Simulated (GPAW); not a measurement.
# CuCl (R3m) in GPAW: settings compared

Aim: see how the results for CuCl move with the level of theory and the settings. Levels: PBE, PBE+U. Tasks: dielectric tensor.

Program: GPAW 26.7.0. These are calculated values, not measurements. Logs are shortened: lines on timing, memory, paths and dates and some standing lists are left out, and cuts for length are marked. The log counts tension as positive stress, the text compression.

## Step 1: The structure

Symmetry: R3m, No. 160, trigonal system. Conventional cell: a = 3.834 Å, b = 3.834 Å, c = 9.206 Å, α = 90.00°, β = 90.00°, γ = 120.00°. Around Cu (site symmetry 3m) lie 4 Cl at 2.32 to 2.38 Å. Cl (site symmetry 3m) is surrounded by 4 Cu at 2.32 to 2.38 Å.

The cell is a database's computed one.

## Step 2: Dielectric tensor, PBE

File run.py:

```python
import numpy as np
from ase import Atoms
from ase.dft.bandgap import bandgap
from ase.io import write
from gpaw import GPAW, PW
from gpaw.response.df import DielectricFunction

atoms = Atoms(['Cu', 'Cl'],
              cell=[[1.9171589926, 1.1068722605, 3.0685595079],
                    [-1.9171589926, 1.1068722605, 3.0685595079],
                    [0.0, -2.2137445209, 3.0685595079]],
              scaled_positions=[[0.987294, 0.987294, 0.987294],
                                [0.245706, 0.245706, 0.245706]],
              pbc=True)

calc = GPAW(mode=PW(500),
            xc='PBE',
            kpts={'size': (7, 7, 7), 'gamma': True},
            occupations={'name': 'fermi-dirac', 'width': 0.001},
            nbands=19,
            convergence={'density': 1e-06},
            maxiter=150,
            txt='gpaw.txt')
atoms.calc = calc
energy = atoms.get_potential_energy()
calc.write('gs.gpw')
write('result.traj', atoms)
print(f'Energy: {energy:.6f} eV')
print('Fermi level:', round(calc.get_fermi_level(), 4), 'eV')
print(f'Gap: {bandgap(calc)[0]:.4f} eV, direct: {bandgap(calc, direct=True)[0]:.4f} eV')

for size in [(15, 15, 15)]:
    name = 'x'.join(str(n) for n in size)
    dense = calc.fixed_density(kpts={'size': size, 'gamma': True},
                               nbands=35, convergence={'bands': 29, 'eigenstates': 1e-7},
                               update_fermi_level=True, txt=f'dense-{name}.txt')
    dense.write(f'{name}.gpw', mode='all')
    df = DielectricFunction(f'{name}.gpw', frequencies=np.array([0.0]), hilbert=False, eta=0.001,
                            ecut=80, nbands=29, intraband=False, txt=f'df-{name}.txt')
    for xc in ['RPA']:
        for direction in ['x', 'y', 'z', [0, 1, 1], [1, 0, 1], [1, 1, 0]]:
            e0, e = df.get_macroscopic_dielectric_constant(xc=xc, direction=direction)
            print(f'{name} {xc} {direction}: {e0:.4f} without, {e:.4f} with local fields')
```

Potentials or basis: GPAW PAW data sets (gpaw-data 1.2.1), pw.

The run is started by

```bash
OMP_NUM_THREADS=1 python run.py
```

gpaw.txt:

```text
__  _  _
 | _ |_)|_||  |
 |__||  | ||/\| - 26.7.0

Input parameters:
  mode=PW(ecut=500.0),
  convergence={'density': 1e-06},
  kpts=MonkhorstPack(size=(7, 7, 7), gamma=True),
  maxiter=150,
  nbands=19,
  occupations=Occupations(name='fermi-dirac', width=0.001),
  xc=XC(name='PBE')

Diagonalizing LCAO Hamiltonian
Converting LCAO to pw mode

       Cu

       Cl

Atoms  # Å, Bohr magnetons
|   | symbol |         x |        y |        z |    initial magnetic moments |
|---|--------|-----------|----------|----------|-----------------------------|
| 0 |     Cu | -0.000000 | 0.000000 | 9.088711 | ( 0.0000,  0.0000,  0.0000) |
| 1 |     Cl |  0.000000 | 0.000000 | 2.261890 | ( 0.0000,  0.0000,  0.0000) |

Unit cell  # Å
| periodic |         x |         y |        z |  lengths |    angles |
|----------|-----------|-----------|----------|----------|-----------|
|      yes |  1.917159 |  1.106872 | 3.068560 | 3.783744 | 60.886275 |
|      yes | -1.917159 |  1.106872 | 3.068560 | 3.783744 | 60.886275 |
|      yes |  0.000000 | -2.213745 | 3.068560 | 3.783744 | 60.886275 |

Number of symmetries: 6
Symmetry operations  # r_c * U_cc + t_c -> r_c
|   | kind |            matrix            |
|---|------|------------------------------|
| 0 |  E   |  1, 0, 0,  0, 1, 0,  0, 0, 1 |
| 1 |  σ   |  1, 0, 0,  0, 0, 1,  0, 1, 0 |
| 2 |  σ   |  0, 1, 0,  1, 0, 0,  0, 0, 1 |
| 3 |  C3  |  0, 1, 0,  0, 0, 1,  1, 0, 0 |
| 4 |  C3  |  0, 0, 1,  1, 0, 0,  0, 1, 0 |
| 5 |  σ   |  0, 0, 1,  0, 1, 0,  1, 0, 0 |

BZ-sampling:
  Number of BZ points: 343
  Number of IBZ points: 44

  Monkhorst-Pack size: [7, 7, 7]
  Monkhorst-Pack shift: [0, 0, 0]

K-points  # in reciprocal-cell coordinates
|     |                                coordinates |     weight |
|-----|--------------------------------------------|------------|
|   0 | (  0.00000000,   0.00000000,   0.00000000) | 0.00291545 |
|   1 | (  0.14285714,   0.00000000,  -0.14285714) | 0.01749271 |
|   2 | (  0.14285714,   0.00000000,   0.00000000) | 0.01749271 |
|   3 | (  0.14285714,   0.14285714,  -0.14285714) | 0.01749271 |
|   4 | (  0.14285714,   0.14285714,   0.00000000) | 0.01749271 |
|   5 | (  0.14285714,   0.14285714,   0.14285714) | 0.00583090 |
|   6 | (  0.28571429,  -0.14285714,  -0.14285714) | 0.01749271 |
|   7 | (  0.28571429,   0.00000000,  -0.28571429) | 0.01749271 |
|   8 | (  0.28571429,   0.00000000,  -0.14285714) | 0.03498542 |
|   9 | (  0.28571429,   0.00000000,   0.00000000) | 0.01749271 |
| ... |                                            |            |
|  43 | (  0.42857143,   0.42857143,   0.42857143) | 0.00583090 |

Plane wave coefficients: 1001
Cutoff: 500.0 eV

Spin-components: 1 (collinear spins)
Bands:           19
Projectors:      11
Spin-degeneracy: 2
Datatype:        complex128

Parallelization:
  kpt:    1
  domain: 1
  band:   1

Density:
  Valence electrons: 18.0
  Components: 1
  Grid points: [20 20 20]
  Charge: 0.0  # |e|

Potential:
  Grid points: [20 20 20]

species:
  Cu:
    name:    Copper
    Z:       29.0
    valence: 11
    core:    18
    charge:  0.0  # [|e|]
    compensation charges:
      type: gauss
      rc: 0.33  # [Å]
      lmax: 2
    cutoffs:
      filter: 2.06  # [Å]
      core: 2.43  # [Å]
    projectors
    | kind |    occ | energy [eV] | rcut [Å] |
    |------|--------|-------------|----------|
    |   4s |  1.000 |      -4.609 |    1.164 |
    |   4p |  0.000 |      -0.698 |    1.164 |
    |   3d | 10.000 |      -5.039 |    1.058 |
    |    s |        |      22.603 |    1.164 |
    |    p |        |      26.513 |    1.164 |
    |    d |        |      22.172 |    1.058 |

    Using partial waves for Cu as LCAO basis

  Cl:
    name:    Chlorine
    Z:       17.0
    valence: 7
    core:    10
    charge:  0.0  # [|e|]
    compensation charges:
      type: gauss
      rc: 0.25  # [Å]
      lmax: 2
    cutoffs:
      filter: 1.40  # [Å]
      core: 1.49  # [Å]
    projectors
    | kind |    occ | energy [eV] | rcut [Å] |
    |------|--------|-------------|----------|
    |   3s |  2.000 |     -20.689 |    0.794 |
    |   3p |  5.000 |      -8.594 |    0.794 |
    |    s |        |       6.523 |    0.794 |
    |    p |        |      18.617 |    0.794 |
    |    d |        |       0.000 |    0.794 |

    Using partial waves for Cl as LCAO basis

Reference energy: -57576.401237  # eV

eigensolver:
  PPCG
  Converge bands: occupied
  niter=2

density mixing:
  MSR1-Mixer
  Pratt-step length: 0.05
  Maximum mixing coefficient: 0.75
  Old densities: 10
  SVD Regularization: 0.005
  Good broyden scale: 1.0
  Trust region scale: 1.0
  Backstep threshold: 4.0
  History deletion threshold: 6.0
  Fourier metric: weight=20.0, sigma=0.015

occupation numbers:
  Fermi-Dirac:
    width: 0.0010  # eV

poisson solver:
  ecut: 4000.0  # eV

xc functional:
  name: PBE with 2 nearest neighbor stencil

convergence criteria:
- Maximum integral of absolute [dens]ity change: 1e-06 electrons / valence electron
- Maximum [total energy] change in last 3 cyles: 0.0005 eV / valence electron
- Maximum integral of absolute [eigenst]ate change: 4e-08 eV^2 / valence electron
maximum number of iterations: 150

SCF iterations
|iter     | |      energy | eigst |  dens |
|---------|-|-------------|-------|-------|
|iter:   1| |   -6.404489 | +0.09 |       |
|iter:   2| |   -6.352876 | -1.76 | -1.41 |
|iter:   3| |   -6.230062 | -2.14 | -1.47 |
|iter:   4| |   -6.225475 | -3.70 | -1.79 |
|iter:   5| |   -6.224276c| -3.73 | -1.99 |
|iter:   6| |   -6.224299c| -4.56 | -2.52 |
|iter:   7| |   -6.224308c| -6.24 | -3.42 |
|iter:   8| |   -6.224312c| -7.04 | -3.73 |
|iter:   9| |   -6.224312c| -7.97c| -4.92 |
|iter:  10| |   -6.224312c| -8.08c| -5.26 |
|iter:  11| |   -6.224312c| -9.17c| -6.20c|

Converged in 11 steps
Energy contributions relative to reference atoms: (reference = -57576.401237)

Energy contributions:
  Kinetic:           4.995653
  Coulomb:          -5.148821
  Zero:              0.022642
  External:          0.000000
  Xc:               -6.093786
  Entropy:          -0.000000
  Spinorbit:         0.000000
  ----------------------------
  Free energy:      -6.224312
  Extrapolated:     -6.224312

dipole moment: (0.000000, 0.000000, 13.096721)  # |e|*Ang

Fermi level: 4.929
Eigenvalues  # (at kpt = [0.000, 0.000, 0.000])
| band index |      eig [eV] | occ [0-2] |
|------------|---------------|-----------|
|          0 |       -12.644 |     2.000 |
|          1 |        -0.602 |     2.000 |
|          2 |        -0.602 |     2.000 |
|          3 |        -0.362 |     2.000 |
|          4 |         2.928 |     2.000 |
|          5 |         2.928 |     2.000 |
[... 9 lines left out ...]
|         15 |        17.274 |     0.000 |
|         16 |        19.088 |     0.000 |
|        ... |               |           |
|         18 |        19.133 |     0.000 |

Gap: 0.543 eV
Transition (v -> c):
  (s=0, k=0, n=8, [0.00, 0.00, 0.00]) -> (s=0, k=0, n=9, [0.00, 0.00, 0.00])
No difference between direct/indirect transitions
# Writing to gs.gpw (mode='')
```

Run time: 3 min. Hardware: 1 thread of Arm Neoverse V1, shared host; peak memory 0.56 GiB.

Results:

| Quantity | Value |
| --- | --- |
| Free energy | -6.2243 eV |
| Band gap on the k mesh | 0.54 eV, direct |
| Electronic dielectric tensor (diagonal) | 5.35, 5.35, 4.85 |

Electronic dielectric tensor:
```
5.35 0.00 0.00
0.00 5.35 0.00
0.00 0.00 4.85
```

Caveat: the gap is small at this level, which inflates the dielectric constant; the long-wavelength limit can be off by several per cent where d states take part; an odd mesh through Γ misses points on the zone boundary, where band edges often lie. PBE gaps usually lie below the measured ones, often by a third to a half.

## Step 3: Dielectric tensor, PBE+U

Changes to run.py since step 2:

```diff
@@ -19,2 +19,3 @@
             occupations={'name': 'fermi-dirac', 'width': 0.001},
+            setups={'Cu': ':d,2.0'},
             nbands=19,
```

Potentials or basis: GPAW PAW data sets (gpaw-data 1.2.1), pw.

The run is started by

```bash
OMP_NUM_THREADS=1 python run.py
```

gpaw.txt:

```text
__  _  _
 | _ |_)|_||  |
 |__||  | ||/\| - 26.7.0

Input parameters:
  mode=PW(ecut=500.0),
  convergence={'density': 1e-06},
  kpts=MonkhorstPack(size=(7, 7, 7), gamma=True),
  maxiter=150,
  nbands=19,
  occupations=Occupations(name='fermi-dirac', width=0.001),
  setups={'Cu': ':d,2.0'},
  xc=XC(name='PBE')

Diagonalizing LCAO Hamiltonian
Converting LCAO to pw mode

       Cu

       Cl

Atoms  # Å, Bohr magnetons
|   | symbol |         x |        y |        z |    initial magnetic moments |
|---|--------|-----------|----------|----------|-----------------------------|
| 0 |     Cu | -0.000000 | 0.000000 | 9.088711 | ( 0.0000,  0.0000,  0.0000) |
| 1 |     Cl |  0.000000 | 0.000000 | 2.261890 | ( 0.0000,  0.0000,  0.0000) |

Unit cell  # Å
| periodic |         x |         y |        z |  lengths |    angles |
[... 154 lines left out ...]
|iter:   2| |   -6.243799 | -1.76 | -1.50 |
|iter:   3| |   -6.184778 | -2.37 | -1.54 |
|iter:   4| |   -6.185678 | -3.43 | -1.95 |
|iter:   5| |   -6.184115c| -3.65 | -2.24 |
|iter:   6| |   -6.184132c| -4.92 | -2.69 |
|iter:   7| |   -6.184139c| -6.69 | -3.44 |
|iter:   8| |   -6.184141c| -7.46c| -3.85 |
|iter:   9| |   -6.184141c| -8.46c| -5.21 |
|iter:  10| |   -6.184141c| -8.81c| -5.56 |
|iter:  11| |   -6.184141c| -9.74c| -6.59c|

Converged in 11 steps
Energy contributions relative to reference atoms: (reference = -57576.401237)

Energy contributions:
  Kinetic:          14.055281
  Coulomb:         -12.993442
  Zero:             -0.017033
  External:          0.000000
  Xc:               -7.228947
  Entropy:          -0.000000
  Spinorbit:         0.000000
  ----------------------------
  Free energy:      -6.184141
  Extrapolated:     -6.184141

dipole moment: (0.000000, 0.000000, 12.976070)  # |e|*Ang

Fermi level: 4.672
Eigenvalues  # (at kpt = [0.000, 0.000, 0.000])
| band index |      eig [eV] | occ [0-2] |
|------------|---------------|-----------|
|          0 |       -12.637 |     2.000 |
|          1 |        -0.731 |     2.000 |
|          2 |        -0.731 |     2.000 |
|          3 |        -0.494 |     2.000 |
|          4 |         2.463 |     2.000 |
|          5 |         2.463 |     2.000 |
[... 9 lines left out ...]
|         15 |        17.334 |     0.000 |
|         16 |        19.086 |     0.000 |
|        ... |               |           |
|         18 |        19.127 |     0.000 |

Gap: 0.956 eV
Transition (v -> c):
  (s=0, k=0, n=8, [0.00, 0.00, 0.00]) -> (s=0, k=0, n=9, [0.00, 0.00, 0.00])
No difference between direct/indirect transitions
# Writing to gs.gpw (mode='')
```

stdout:

```text
Energy: -6.184141 eV
Fermi level: 4.6723 eV
Gap: 0.9561 eV, direct: 0.9561 eV
15x15x15 RPA x: 4.8341 without, 4.4411 with local fields
15x15x15 RPA y: 4.8341 without, 4.4411 with local fields
15x15x15 RPA z: 4.5938 without, 4.1869 with local fields
15x15x15 RPA [0, 1, 1]: 4.7140 without, 4.3140 with local fields
15x15x15 RPA [1, 0, 1]: 4.7140 without, 4.3140 with local fields
15x15x15 RPA [1, 1, 0]: 4.8341 without, 4.4411 with local fields
```

df-15x15x15.txt:

```text
FrequencyGridDescriptor(from 0.000 to 0.000 eV, 1 points)
FrequencyGridDescriptor(from 0.000 to 0.000 eV, 1 points)

Calculating chi0 body with:
    Ground state adapter containing:
    Number of spins: 1
    Number of kpoints: 3375
    Number of irreducible kpoints: 344
    Number of completely occupied states: 9
    Number of partially occupied states: 9

    Linear response parametrization:
    q_c: [0.0, 0.0, 0.0]
    Number of frequency points: 1
    Planewave cutoff: 80.0
    Number of bands: 29
    Number of planewaves: 59
    Broadening (eta): 0.001

Integrating chi0 body.

Symmetries of q_c:
    Direct symmetries (Uq -> q): 6
    Indirect symmetries (TUq -> q): 6
In total 12 allowed symmetries.

Integral kind: response function

Calculating chi0 optical extensions with:
    Ground state adapter containing:
    Number of spins: 1
    Number of kpoints: 3375
    Number of irreducible kpoints: 344
    Number of completely occupied states: 9
    Number of partially occupied states: 9

    Linear response parametrization:
    Number of frequency points: 1
    Planewave cutoff: 80.0
    Number of bands: 29
    Number of planewaves: 59
    Broadening (eta): 0.001
Integrating chi0 head and wings.

Symmetries of q_c:
    Direct symmetries (Uq -> q): 6
    Indirect symmetries (TUq -> q): 6
In total 12 allowed symmetries.

Integral kind: response function wings

Finished calculating chi0
```

Wall time 3 min (1 thread of Arm Neoverse V1, shared host); peak memory 0.56 GiB.

What came out:

- Free energy: -6.1841 eV
- Band gap on the k mesh: 0.96 eV, direct
- Electronic dielectric tensor (diagonal): 4.44, 4.44, 4.19

Electronic dielectric tensor:
```
4.44 0.00 0.00
0.00 4.44 0.00
0.00 0.00 4.19
```

Caveat: the long-wavelength limit can be off by several per cent where d states take part; response on these states lacks terms of the Hamiltonian; an odd mesh through Γ misses points on the zone boundary, where band edges often lie.

[end of part 1 of 2]
